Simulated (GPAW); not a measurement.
# LuP (Fm-3m) in GPAW: reference runs

Aim: a first look at LuP with PBE, on the cell as given and on a disturbed one.

Everything below comes from runs of GPAW 26.7.0. Logs are shortened: lines on timing, memory, paths and dates and some standing lists are left out, and cuts for length are marked. The log counts tension as positive stress, the text compression.

### 1 The structure

The structure is cubic, space group Fm-3m (No. 225). The conventional cell has a = 5.524 Å, b = 5.524 Å, c = 5.524 Å, α = 90.00°, β = 90.00°, γ = 90.00°. Lu (site symmetry m-3m) has 6 P at 2.76 Å as nearest neighbours. P (site symmetry m-3m) is surrounded by 6 Lu at 2.76 Å.

The cell comes from a database or a generator and needn't be the stable form of this composition.

### 2 Single point, PBE

run.py

```python
from ase import Atoms
from ase.dft.bandgap import bandgap
from ase.io import write
from ase.units import Bohr, GPa
from gpaw import GPAW, PW
from gpaw.elf import elf_from_dft_calculation

atoms = Atoms(['Lu', 'P'],
              cell=[[0.0, 2.7618574834, 2.7618574834],
                    [2.7618574834, 0.0, 2.7618574834],
                    [2.7618574834, 2.7618574834, 0.0]],
              scaled_positions=[[0.0, 0.0, 0.0],
                                [0.5, 0.5, 0.5]],
              pbc=True)

calc = GPAW(mode=PW(800),
            xc='PBE',
            kpts={'size': (8, 8, 8), 'gamma': True},
            occupations={'name': 'fermi-dirac', 'width': 0.05},
            nbands=29,
            convergence={'density': 1e-05, 'energy': 1e-05},
            maxiter=150,
            txt='gpaw.txt')
atoms.calc = calc
energy = atoms.get_potential_energy()
forces = atoms.get_forces()
stress = atoms.get_stress()
calc.write('gs.gpw')
write('result.traj', atoms)
print(f'Energy: {energy:.6f} eV')
print('Forces (eV/A):')
print(forces.round(4))
print('Stress (GPa):', (stress / GPa).round(3))
print('Fermi level:', round(calc.get_fermi_level(), 4), 'eV')
print(f'Gap: {bandgap(calc)[0]:.4f} eV, direct: {bandgap(calc, direct=True)[0]:.4f} eV')

# fields on the real-space grid
write('density.cube', atoms, data=calc.get_pseudo_density() * Bohr**3)
write('potential.cube', atoms, data=calc.get_electrostatic_potential())
write('elf.cube', atoms, data=elf_from_dft_calculation(calc).data)
```

Potentials or basis: GPAW PAW data sets (gpaw-data 1.2.1), pw.

Run with:

```bash
$ OMP_NUM_THREADS=1 python run.py
```

gpaw.txt:

```text
__  _  _
 | _ |_)|_||  |
 |__||  | ||/\| - 26.7.0

Input parameters:
  mode=PW(ecut=800.0),
  convergence={'density': 1e-05, 'energy': 1e-05},
  kpts=MonkhorstPack(size=(8, 8, 8), gamma=True),
  maxiter=150,
  nbands=29,
  occupations=Occupations(name='fermi-dirac', width=0.05),
  xc=XC(name='PBE')

Diagonalizing LCAO Hamiltonian
Converting LCAO to pw mode

                P

       Lu

Atoms  # Å, Bohr magnetons
|   | symbol |        x |        y |        z |    initial magnetic moments |
|---|--------|----------|----------|----------|-----------------------------|
| 0 |     Lu | 0.000000 | 0.000000 | 0.000000 | ( 0.0000,  0.0000,  0.0000) |
| 1 |      P | 2.761857 | 2.761857 | 2.761857 | ( 0.0000,  0.0000,  0.0000) |

Unit cell  # Å
| periodic |        x |        y |        z |  lengths |    angles |
|----------|----------|----------|----------|----------|-----------|
|      yes | 0.000000 | 2.761857 | 2.761857 | 3.905856 | 60.000000 |
|      yes | 2.761857 | 0.000000 | 2.761857 | 3.905856 | 60.000000 |
|      yes | 2.761857 | 2.761857 | 0.000000 | 3.905856 | 60.000000 |

Number of symmetries: 48
Symmetry operations  # r_c * U_cc + t_c -> r_c
|    | kind |            matrix            |
|----|------|------------------------------|
|  0 |  σ   |  1, 0, 0,  1, 0,-1,  1,-1, 0 |
|  1 |  C2  |  1, 0, 0,  1,-1, 0,  1, 0,-1 |
|  2 |  E   |  1, 0, 0,  0, 1, 0,  0, 0, 1 |
|  3 |  σ   |  1, 0, 0,  0, 0, 1,  0, 1, 0 |
|  4 |  C4  |  1, 0,-1,  1, 0, 0,  1,-1, 0 |
|  5 |  S6  |  1, 0,-1,  1,-1, 0,  1, 0, 0 |
|  6 |  σ   |  1, 0,-1,  0, 1,-1,  0, 0,-1 |
|  7 |  C3  |  1, 0,-1,  0, 0,-1,  0, 1,-1 |
|  8 |  S6  |  1,-1, 0,  1, 0, 0,  1, 0,-1 |
|  9 |  C4  |  1,-1, 0,  1, 0,-1,  1, 0, 0 |
| 10 |  C3  |  1,-1, 0,  0,-1, 1,  0,-1, 0 |
| 11 |  σ   |  1,-1, 0,  0,-1, 0,  0,-1, 1 |
| 12 |  σ   |  0, 1, 0,  1, 0, 0,  0, 0, 1 |
| 13 |  C4  |  0, 1, 0,  0, 1,-1, -1, 1, 0 |
| 14 |  C3  |  0, 1, 0,  0, 0, 1,  1, 0, 0 |
| 15 |  S6  |  0, 1, 0, -1, 1, 0,  0, 1,-1 |
| 16 |  C2  |  0, 1,-1,  1, 0,-1,  0, 0,-1 |
| 17 |  σ   |  0, 1,-1,  0, 1, 0, -1, 1, 0 |
| 18 |  S4  |  0, 1,-1,  0, 0,-1,  1, 0,-1 |
| 19 |  C4  |  0, 1,-1, -1, 1, 0,  0, 1, 0 |
| 20 |  C3  |  0, 0, 1,  1, 0, 0,  0, 1, 0 |
| 21 |  σ   |  0, 0, 1,  0, 1, 0,  1, 0, 0 |
| 22 |  S6  |  0, 0, 1,  0,-1, 1, -1, 0, 1 |
| 23 |  C4  |  0, 0, 1, -1, 0, 1,  0,-1, 1 |
| 24 |  S4  |  0, 0,-1,  1, 0,-1,  0, 1,-1 |
| 25 |  C3  |  0, 0,-1,  0, 1,-1,  1, 0,-1 |
| 26 |  C2  |  0, 0,-1,  0,-1, 0, -1, 0, 0 |
| 27 |  S6  |  0, 0,-1, -1, 0, 0,  0,-1, 0 |
| 28 |  S4  |  0,-1, 1,  1,-1, 0,  0,-1, 0 |
| 29 |  C4  |  0,-1, 1,  0, 0, 1, -1, 0, 1 |
| 30 |  C2  |  0,-1, 1,  0,-1, 0,  1,-1, 0 |
| 31 |  σ   |  0,-1, 1, -1, 0, 1,  0, 0, 1 |
| 32 |  C3  |  0,-1, 0,  1,-1, 0,  0,-1, 1 |
| 33 |  S6  |  0,-1, 0,  0, 0,-1, -1, 0, 0 |
| 34 |  S4  |  0,-1, 0,  0,-1, 1,  1,-1, 0 |
| 35 |  C2  |  0,-1, 0, -1, 0, 0,  0, 0,-1 |
| 36 |  C2  | -1, 1, 0,  0, 1, 0,  0, 1,-1 |
| 37 |  S6  | -1, 1, 0,  0, 1,-1,  0, 1, 0 |
| 38 |  S4  | -1, 1, 0, -1, 0, 1, -1, 0, 0 |
| 39 |  C3  | -1, 1, 0, -1, 0, 0, -1, 0, 1 |
| 40 |  S6  | -1, 0, 1,  0, 0, 1,  0,-1, 1 |
| 41 |  C2  | -1, 0, 1,  0,-1, 1,  0, 0, 1 |
| 42 |  C3  | -1, 0, 1, -1, 1, 0, -1, 0, 0 |
| 43 |  S4  | -1, 0, 1, -1, 0, 0, -1, 1, 0 |
| 44 |  C2  | -1, 0, 0,  0, 0,-1,  0,-1, 0 |
[... 64 lines left out ...]
    |   5p |  6.000 |     -31.661 |    1.164 |
    |   6p |  0.000 |      -1.345 |    1.164 |
    |   5d |  1.000 |      -1.749 |    1.164 |
    |   4f | 14.000 |      -9.614 |    1.164 |
    |    d |        |      25.463 |    1.164 |
    |    f |        |      17.597 |    1.164 |

    Using partial waves for Lu as LCAO basis

  P:
    name:    Phosphorus
    Z:       15.0
    valence: 5
    core:    10
    charge:  0.0  # [|e|]
    compensation charges:
      type: gauss
      rc: 0.30  # [Å]
      lmax: 2
    cutoffs:
      filter: 1.69  # [Å]
      core: 1.81  # [Å]
    projectors
    | kind |    occ | energy [eV] | rcut [Å] |
    |------|--------|-------------|----------|
    |   3s |  2.000 |     -13.968 |    0.953 |
    |   3p |  3.000 |      -5.506 |    0.953 |
    |    s |        |      13.244 |    0.953 |
    |    p |        |      21.705 |    0.953 |
    |    d |        |       0.000 |    0.953 |

    Using partial waves for P as LCAO basis

Reference energy: -405590.148806  # eV

eigensolver:
  PPCG
  Converge bands: occupied
  niter=2

density mixing:
  MSR1-Mixer
  Pratt-step length: 0.05
  Maximum mixing coefficient: 0.75
  Old densities: 10
  SVD Regularization: 0.005
  Good broyden scale: 1.0
  Trust region scale: 1.0
  Backstep threshold: 4.0
  History deletion threshold: 6.0
  Fourier metric: weight=20.0, sigma=0.015

occupation numbers:
  Fermi-Dirac:
    width: 0.0500  # eV

poisson solver:
  ecut: 6400.0  # eV

xc functional:
  name: PBE with 2 nearest neighbor stencil

convergence criteria:
- Maximum integral of absolute [dens]ity change: 1e-05 electrons / valence electron
- Maximum [total energy] change in last 3 cyles: 1e-05 eV / valence electron
- Maximum integral of absolute [eigenst]ate change: 4e-08 eV^2 / valence electron
maximum number of iterations: 150

SCF iterations
|iter     | |      energy | eigst |  dens |
|---------|-|-------------|-------|-------|
|iter:   1| |  -13.085443 | -0.71 |       |
|iter:   2| |  -12.941488 | -2.86 | -1.29 |
|iter:   3| |  -12.543461 | -1.91 | -1.34 |
|iter:   4| |  -12.550491 | -3.76 | -1.88 |
|iter:   5| |  -12.554012 | -3.44 | -2.19 |
|iter:   6| |  -12.553989 | -5.08 | -3.27 |
|iter:   7| |  -12.553985c| -6.58 | -3.80 |
|iter:   8| |  -12.553985c| -7.21 | -4.17 |
|iter:   9| |  -12.553985c| -7.93c| -4.84 |
|iter:  10| |  -12.553985c| -8.37c| -5.29c|

Converged in 10 steps
Energy contributions relative to reference atoms: (reference = -405590.148806)

Energy contributions:
  Kinetic:           9.155133
  Coulomb:          -8.637573
  Zero:             -0.152442
  External:          0.000000
  Xc:              -12.918011
  Entropy:          -0.002184
  Spinorbit:         0.000000
  ----------------------------
  Free energy:     -12.555077
  Extrapolated:    -12.553985

dipole moment: (-25.313152, -25.313152, -25.313152)  # |e|*Ang

Fermi level: 8.216
Eigenvalues  # (at kpt = [0.000, 0.000, 0.000])
| band index |      eig [eV] | occ [0-2] |
|------------|---------------|-----------|
|          0 |       -47.447 |     2.000 |
|        ... |               |           |
|          4 |        -2.794 |     2.000 |
|          5 |         3.817 |     2.000 |
|          6 |         3.817 |     2.000 |
|          7 |         3.817 |     2.000 |
|          8 |         3.866 |     2.000 |
|          9 |         3.923 |     2.000 |
[... 8 lines left out ...]
|         18 |        10.771 |     0.000 |
|         19 |        10.771 |     0.000 |
|        ... |               |           |
|         28 |        27.249 |     0.000 |

No gap
No difference between direct/indirect transitions

Forces  # eV/Ang
|        x |       y |       z |
|----------|---------|---------|
|  0.00000 | 0.00000 | 0.00000 |  # Lu   0
| -0.00000 | 0.00000 | 0.00000 |  # P    1

Stress tensor  # eV/Ang^3
|         x |         y |         z |
|-----------|-----------|-----------|
| -0.001364 | -0.000000 | -0.000000 |
| -0.000000 | -0.001364 | -0.000000 |
| -0.000000 | -0.000000 | -0.001364 |

# Writing to gs.gpw (mode='')
```

stdout:

```text
Energy: -12.553985 eV
Forces (eV/A):
[[ 0.  0.  0.]
 [-0.  0.  0.]]
Stress (GPa): [-0.219 -0.219 -0.219 -0.    -0.    -0.   ]
Fermi level: 8.2161 eV
Gap: 0.0000 eV, direct: 0.0000 eV
```

Wall time 64 s (1 thread of Intel Xeon Platinum 8259CL at 2.50GHz (Skylake/Cascade Lake), shared host); peak memory 0.22 GiB.

What came out:

| Property | Result |
| --- | --- |
| Free energy | -12.5551 eV |
| Pressure | 0.2 GPa |
| Band gap on the k mesh | none (metal or under the smearing width) |

Caveat: one-centre terms of the f shell are cut off. Spin-orbit coupling is left out, which matters for the levels of Lu.

[end of part 1 of 2]
